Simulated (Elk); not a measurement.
**Doping AlAu through the nuclear charge of Au**

The nuclei carry fractional charges, and the cell as many electrons: an alchemical model of alloying.

The cell is held:

```
cell (Å)
  3.2239 0.0000 0.0000
  0.0000 3.2239 0.0000
  0.0000 0.0000 3.2239
atom  nuclear charge  fractional position
  1  13.00  0.0000 0.0000 0.0000
  2  79.00  0.5000 0.5000 0.5000
```

The cell is Materials Project entry mp-10871, used as a structure alone.

All numbers are PBEsol results (scalar-relativistic) from Elk 11.2.3 (with local patches), with a Γ-centred 10×10×10 k mesh, Fermi–Dirac smearing of 0.054 eV, R·Kmax = 7.5, lmax = 8, sphere radii Al 2.20, Au 2.80 bohr, no spin polarisation. Methods: all-electron APW+lo with Dirac cores.

Spin–orbit coupling is left out of the bands (the Dirac cores keep it), which matters for the heavy atoms. Elk's basis wasn't converged run by run.

Atom 2 changes charge, and the electrons follow. A fractional atom takes the basis of the next heavier element. The Al 2s level counts as depth below the Fermi level (valence top where gapped). N(EF) comes from the interpolated density of states, gaps from the mesh and a band path.

| charges | gap (eV) | N(EF), interpolated DOS (states/eV/atom) | sphere electrons − Z, atom 2 | interstitial electrons | Al 2s (eV) |
| --- | --- | --- | --- | --- | --- |
| 78.50 (Pt–Au) | 0.00 | 0.28 | -0.521 | 2.429 | 103.93 |
| 78.80 (Pt–Au) | 0.00 | 0.29 | -0.516 | 2.415 | 104.18 |
| 78.95 (Pt–Au) | 0.00 | 0.29 | -0.516 | 2.409 | ? |
| 79.00 (Au) | 0.00 | 0.29 | -0.517 | 2.407 | 104.15 |
| 79.30 (Au–Hg) | 0.00 | 0.36 | -0.532 | 2.396 | 104.07 |
| host + 0.30 e on a uniform background | 0.00 | 0.39 | -0.394 | 2.503 | ? |

Task: What belongs in the row "host + 0.30 e on a uniform background", column "Al 2s (eV)"?

Result: 104.32.

Task: Give the missing entry: row "78.95 (Pt–Au)", column "Al 2s (eV)".

Result: 104.17.

Task: Test the rigid-band picture on the row 78.95 (Pt–Au).

Result: It removes 0.05 electrons a cell. With a mean N(EF) of 0.58 states/eV a cell, rigid bands would move the Fermi level by -0.09 eV. The Al 2s level deepens by +0.02 eV. The two needn't agree, since the added charge also shifts the potential at the watched atom.

Time and hardware: 6 timed runs behind this (inputs of 2 atoms) needed 20 to 26 s of wall time each (median 25 s), on one thread of Arm Neoverse V2. Launch command: `OMP_NUM_THREADS=1 elk`. The machines were shared, so the times are rough.
